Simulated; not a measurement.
Structure relaxation of BaAs₂Pd₂

All numbers below come from DFT PBE, scalar-relativistic, plane waves, PAW.

The start is a database structure of BaAs₂Pd₂, space group C2/m (No. 12).

Input of the last, converged step (default PAW datasets):

```yaml
crystal:
  lattice:
    - [3.207252985, -3.2068858537, -0.0040286251]
    - [3.207252985, 3.2068858537, -0.0040286251]
    - [-3.1952568125, 0.0, 10.4784628771]
  atoms:
    - { symbol: Ba, position: [0.6235501178, 0.6235501178, 0.7470516734] }
    - { symbol: Ba, position: [0.3764498822, 0.3764498822, 0.2529483266] }
    - { symbol: As, position: [0.249644262, 0.750355738, 0.0] }
    - { symbol: As, position: [0.9333546971, 0.9333546971, 0.3666980418] }
    - { symbol: As, position: [0.0666453029, 0.0666453029, 0.6333019582] }
    - { symbol: As, position: [0.750355738, 0.249644262, 0.0] }
    - { symbol: Pd, position: [0.5, 0.0, 0.5] }
    - { symbol: Pd, position: [0.1928564417, 0.1928564417, 0.8853856535] }
    - { symbol: Pd, position: [0.0, 0.5, 0.5] }
    - { symbol: Pd, position: [0.8071435583, 0.8071435583, 0.1146143465] }
basis:
  ecutwfc: 420
kpoints:
  mp_grid: { grid: [8, 8, 8] }
hamiltonian:
  xc: pbe
scf:
  occupations: { method: gaussian, width: 0.1 }
output:
  forces: true
  stress: true
  eigenvalues: true
relax:
  adjacent_minimum: "off"
  f_tol: 0.01
  max_steps: 80
  cell: { stress_tol: 0.05 }
```

Launched as:

```bash
dft run input.yaml --threads 1 --pin off --max-ram 2560MiB --backend cpu --events-out ev --progress --plain --runs-dir out
```

The run took 7.4 min on 1 thread of Arm Neoverse V2 (shared host), peak memory 1.9 GiB.

End of the output:

```
SCF converged after 6 iterations
Free energy (F): -59222.866898 eV
Harris-Foulkes:  -59222.866898 eV  (|F-HF|=2.91e-11)
Internal energy: -59222.841046 eV  (E = F + TS)
E sigma→0 (E₀):  -59222.853972 eV
Entropy (-TS):   -0.025852 eV (-2.585 meV/atom)
Fermi energy:    13.199688 eV
--- Per-component energies (eV) ---
  E_band       = -1804.229724
  E_kinetic    = 2810.825025
  E_local      = -18377.528624  (includes V_loc(G=0)·N_el)
  E_nonlocal   = -1697.075271
  E_hartree    = 8683.996245
  E_xc         = -1331.330635
  E_vxc        = -1439.849551  (∫ρ·V_xc dr)
  E_paw        = -32797.772518  (= ΣΔE_a)
  E_vpaw       = -468.594478  (= ΣTr[D̂ρ^β])
  E_aug_tail   = 0.000848  (compensation charges beyond the density's cutoff)
  E_ewald      = -16513.956116
  E_smearing   = -0.025852  (= −TS)
  E_closure    =  0.000000  (closes the sum)
  Σ components = -59222.866898   (vs F -59222.866898, Δ=0.00e0)
--- Forces (eV/Å), atoms counted from 1 ---
  atom   1  Ba    -0.00131902     0.00000000    -0.00139349
  atom   2  Ba     0.00131902     0.00000000     0.00139349
  atom   3  As     0.00000000    -0.00941625     0.00000000
  atom   4  As    -0.00162194     0.00000000     0.00438041
  atom   5  As     0.00162194     0.00000000    -0.00438041
  atom   6  As     0.00000000     0.00941625     0.00000000
  atom   7  Pd     0.00000000     0.00000000     0.00000000
  atom   8  Pd     0.00420014     0.00000000    -0.00108185
  atom   9  Pd     0.00000000     0.00000000     0.00000000
  atom  10  Pd    -0.00420014     0.00000000     0.00108185
  max |Σ_I F_I| component: 0.00e0 eV/Å
--- Stress (GPa, compression-positive) ---
       -0.000002       0.000000      -0.005996
        0.000000       0.006671       0.000000
       -0.005996       0.000000      -0.021399
  P = ⅓ Tr σ = -0.0049 GPa (-0.049 kbar)
--- Relaxed structure (1 steps of the walk, 1 accepted, 1 SCFs on fresh bases) ---
  F+E_penalty+E_count = -59222.86689772 eV   max|allowed force component| = 9.416e-3 eV/Å   (the final SCF, on the basis selected at the relaxed cell)
  cell:  # Å, volume = 215.4656 Å³
    - [3.207253, -3.206886, -0.004029]
    - [3.207253, 3.206886, -0.004029]
    - [-3.195257, 0.0, 10.478463]
  atoms:
    - { symbol: Ba, position: [0.623550, 0.623550, 0.747052] }
    - { symbol: Ba, position: [0.376450, 0.376450, 0.252948] }
    - { symbol: As, position: [0.249644, 0.750356, 0.000000] }
    - { symbol: As, position: [0.933355, 0.933355, 0.366698] }
    - { symbol: As, position: [0.066645, 0.066645, 0.633302] }
    - { symbol: As, position: [0.750356, 0.249644, 0.000000] }
    - { symbol: Pd, position: [0.5, 0.000000, 0.5] }
    - { symbol: Pd, position: [0.192856, 0.192856, 0.885386] }
    - { symbol: Pd, position: [0.000000, 0.5, 0.5] }
    - { symbol: Pd, position: [0.807144, 0.807144, 0.114614] }
```

Total energies depend on the potentials used, so only differences within one code and one set of settings carry meaning.

The result has space group I4/mmm (No. 139). Ba is coordinated by 8 As at 3.42–3.49 Å, 8 Pd at 3.44–3.52 Å and 1 Pd at 3.85 Å (next Ba at 4.54 Å); around As on Wyckoff site d (2 atoms of the primitive cell) lie 4 Pd at 2.57 Å; As on Wyckoff site e (2 atoms of the primitive cell) has 5 Pd at 2.64–2.66 Å, 1 As at 2.79 Å and 4 Ba at 3.42 Å; around Pd on Wyckoff site c (2 atoms of the primitive cell) lie 4 As at 2.66 Å, 4 Pd at 3.21 Å and 4 Ba at 3.44 Å.

Against the elements it lies at -0.78 eV/atom. The zero of energy is the elements' standard structures at the same level; no fitted shifts are applied.

The k mesh leaves about 4 meV/atom of noise in metals.

Symmetry constrained the relaxation, so the result can be a saddle point.